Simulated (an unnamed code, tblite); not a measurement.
CsGeBr₃: GFN1-xTB, run from Python

These are simulated results from tblite 0.8.0, not measurements. The cell began as a database structure and was relaxed with r2SCAN in plane waves (unnamed code). It may be hypothetical. All runs are without spin polarisation.

The symmetry is Pm-3m (No. 221, cubic); conventional cell a = 5.557 Å, 34.32 Å³ an atom. Around Cs lie 12 Br at 3.93 Å; around Ge lie 6 Br at 2.78 Å; around Br lie 2 Ge at 2.78 Å and 4 Cs at 3.93 Å.

tblite solves periodic systems at the zone centre alone, so the script builds a cluster of 2×2×2 conventional cells (40 atoms), which folds in a coarse mesh of k points.

Input script:

```python
import json
from ase import Atoms
from ase.build import make_supercell
from ase.units import Bohr, GPa, Hartree
from tblite.interface import Calculator

atoms = Atoms(['Cs', 'Ge', 'Br', 'Br', 'Br'],
              cell=[[5.5569271, 0.0, 0.0], [0.0, 5.5569271, 0.0], [0.0, 0.0, 5.5569271]],
              scaled_positions=[[0.0, 0.0, 0.0], [0.5, 0.5, 0.5], [0.5, 0.5, 0.0], [0.5, 0.0, 0.5], [0.0, 0.5, 0.5]],
              pbc=True)
cluster = make_supercell(atoms, [[2, 0, 0], [0, 2, 0], [0, 0, 2]])
calc = Calculator('GFN1-xTB', cluster.numbers, cluster.positions / Bohr, lattice=cluster.cell[:] / Bohr, periodic=cluster.pbc)
calc.set('temperature', 0.02 / Hartree)
calc.set('max-iter', 150)
res = calc.singlepoint()
levels = res.get('orbital-energies') * Hartree
nv = round(res.get('orbital-occupations').sum() / 2)
cells = len(cluster) // len(atoms)
out = {'energy_per_cell': res.get('energy') * Hartree / cells, 'homo': levels[nv - 1], 'lumo': levels[nv],
       'stress': (-res.get('virial') * Hartree / cluster.get_volume() / GPa).tolist(), 'charges': res.get('charges')[:len(atoms)].tolist(), 'electrons': 2 * nv / cells}
json.dump(out, open('results.json', 'w'))
for key, value in out.items():
    print(key, value)
```

Command: `python run.py`.

Output:

```
------------------------------------------------------------
  cycle        total energy    energy error   density error
------------------------------------------------------------
      1     -101.7716010302  -1.0157800E+02   5.5792916E-01
      2      903.2151364268   1.0049867E+03   1.8096616E+00
      3      406.2098001523  -4.9700534E+02   8.3820616E-01
      4      1457.312925448   1.0511031E+03   1.9035378E+00
      5      1490.313289551   3.3000364E+01   1.8329278E+00
      6      763.1356171196  -7.2717767E+02   1.2105969E+00
      7      641.4644846674  -1.2167113E+02   1.1069225E+00
      8      662.1076131891   2.0643129E+01   1.1235851E+00
      9      561.9735520046  -1.0013406E+02   1.0452330E+00
     10     -2.882574698385  -5.6485613E+02   4.3716525E-01
     11      2.429827450032   5.3124021E+00   4.4583514E-01
     12     -23.17760444737  -2.5607432E+01   4.0182998E-01
     13     -110.8647586871  -8.7687154E+01   1.4008885E-01
     14     -23.34750371879   8.7517255E+01   4.0246065E-01
     15     -11.88828197502   1.1459222E+01   4.2187583E-01
     16     -88.18997825292  -7.6301696E+01   2.4166038E-01
     17     -86.34007123885   1.8499070E+00   2.6245494E-01
     18     -42.89339211321   4.3446679E+01   3.3701720E-01
     19     -42.78036177572   1.1303034E-01   3.2929656E-01
     20     -50.69598921611  -7.9156274E+00   3.0023340E-01
     21     -84.78345618072  -3.4087467E+01   1.8488207E-01
     22     -92.80150993447  -8.0180538E+00   1.5525038E-01
     23     -99.19021742777  -6.3887075E+00   1.2664859E-01
     24     -108.4382865662  -9.2480691E+00   5.8586451E-02
     25     -109.1296483573  -6.9136179E-01   5.0188223E-02
     26     -109.7263038608  -5.9665550E-01   4.1276458E-02
     27     -110.9348011708  -1.2084973E+00   3.9001158E-02
     28     -111.0005763846  -6.5775214E-02   2.4116453E-02
     29     -110.8217645189   1.7881187E-01   2.8968282E-02
     30     -110.9248231821  -1.0305866E-01   1.2299831E-02
     31     -111.0032733058  -7.8450124E-02   1.4428819E-02
     32     -110.9937879918   9.4853140E-03   1.2624654E-02
     33     -110.9916373489   2.1506429E-03   8.9121806E-03
     34     -110.9999929269  -8.3555780E-03   2.4949862E-03
     35     -111.0030149369  -3.0220100E-03   1.5246101E-03
     36     -111.0038675196  -8.5258265E-04   9.5535332E-04
     37     -111.0038977678  -3.0248201E-05   7.4745876E-04
     38     -111.0040335478  -1.3578007E-04   2.8367585E-04
     39     -111.0040843081  -5.0760289E-05   1.3825871E-04
     40     -111.0040932069  -8.8987374E-06   3.1716556E-05
     41     -111.0040936643  -4.5740704E-07   1.6202566E-05
------------------------------------------------------------

energy_per_cell -377.57190537297487
homo 41.65388410799264
lumo 41.69712763633084
stress [[-1.1509761959820777, -0.0018799467759492707, -0.0018799675732505392], [-0.0018799467759492683, -1.1509784451883733, -0.001879958608727494], [-0.001879967573250528, -0.0018799586087275204, -1.150976341784022]]
charges [0.6378290261691045, 0.5613315420972399, -0.3959970596992024, -0.39599712702813067, -0.3959975914619761]
electrons 26.0
```

The cycle table is in hartree for the whole cluster, and the lines after it are in eV (the energy for one cell). The printed stress is in GPa and positive in compression, and the pressure is its mean diagonal.

GFN1-xTB gives a level spacing of 0.04 eV, too small to call a gap. On the same cell, plane-wave PBE (unnamed code, 6×6×6 k points and the special points) gives a gap of 0.63 eV and r2SCAN a gap of 0.75 eV; on shared hosts these took about 6.3 and 16 core-seconds on the 5-atom cell. Spin-orbit coupling, left out in all these runs, can cut or reorder the gap by tenths of an eV, up to about 1 eV with Pb or Bi. This method closes a gap that PBE finds, a failure in kind.

The same script was run on cells scaled at fixed shape and fractional coordinates:

```json
{"volume (Å³/atom)": "30.20", "energy (meV/atom)": "-3.0", "pressure (GPa, positive in compression)": "1.88", "gap (eV)": "0.00"}
{"volume (Å³/atom)": "32.26", "energy (meV/atom)": "-12.1", "pressure (GPa, positive in compression)": "-0.35", "gap (eV)": "0.00"}
{"volume (Å³/atom)": "34.32", "energy (meV/atom)": "0.0", "pressure (GPa, positive in compression)": "-1.15", "gap (eV)": "0.04"}
{"volume (Å³/atom)": "36.38", "energy (meV/atom)": "19.8", "pressure (GPa, positive in compression)": "-2.10", "gap (eV)": "0.24"}
{"volume (Å³/atom)": "38.44", "energy (meV/atom)": "54.1", "pressure (GPa, positive in compression)": "-3.21", "gap (eV)": "0.47"}
```

The pressure crosses zero near 31.9 Å³/atom, but the curve is too rough for a fit.

xTB was fitted mostly to molecules, and a small cluster samples few k points, so gaps, pressures and kinks along a curve can be far from a solid's.

Spin-orbit coupling is left out.
